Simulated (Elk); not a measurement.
**Bi under changes of volume**

One of the cells (34.286 Å³/atom); the others are scaled copies at fixed shape and fractional positions:

```xyz
2
Lattice="3.2598 0.0000 0.0000 0.0000 3.2430 0.0000 -0.0810 0.0000 6.4866" Properties=species:S:1:pos:R:3 pbc="T T T"
Bi    1.7134    0.0000    4.8622
Bi    1.4654    0.0000    1.6244
```

This isn't the form of Bi at room conditions, which is rhombohedral.

| Property | Result |
| --- | --- |
| Program | Elk 11.2.3 (patched build) |
| Functional | PBEsol |
| Potentials or basis | APW+lo converged |
| rgkmax | 10 |
| k mesh | 8 × 8 × 4 |
| Occupations | fermi-dirac, width 0.05 eV |
| Spin | no spin polarisation |

```tsv
volume (Å³/atom)	energy over the lowest point (meV/atom)	largest force (eV/Å)
31.597	16.73	0.026
32.270	5.60	0.019
32.942	0.00	0.015
34.286	?	?
34.959	10.57	0.017
35.631	21.63	0.022
```

What does the run at 34.286 Å³/atom give?

Energy over the lowest point 2.97 meV/atom; largest force 0.014 eV/Å.

Worked out: A Birch-Murnaghan fit of order 3 (a polynomial in V^(-2/3)) to the other rows has its minimum at 33.38 Å³/atom with B0 = V·E''(V) = 54 GPa and B' = 4.7 at fixed shape and positions, which overstates the stiffness. It gives 2.98 meV/atom at 34.286 Å³/atom, against the run's 2.97.

Energies are extrapolated to zero smearing.

Caveats: forces at this basis size can be off by some per cent; some core charge leaks from the spheres.

Timing: 6 timed runs behind this (PBEsol equation of state; inputs of 2 atoms) took 2.7 to 2.9 min of wall time each (median 2.8 min), on 2 threads of Arm Neoverse V1. Launch command: `OMP_NUM_THREADS=2 elk`. The hosts were shared with other jobs.
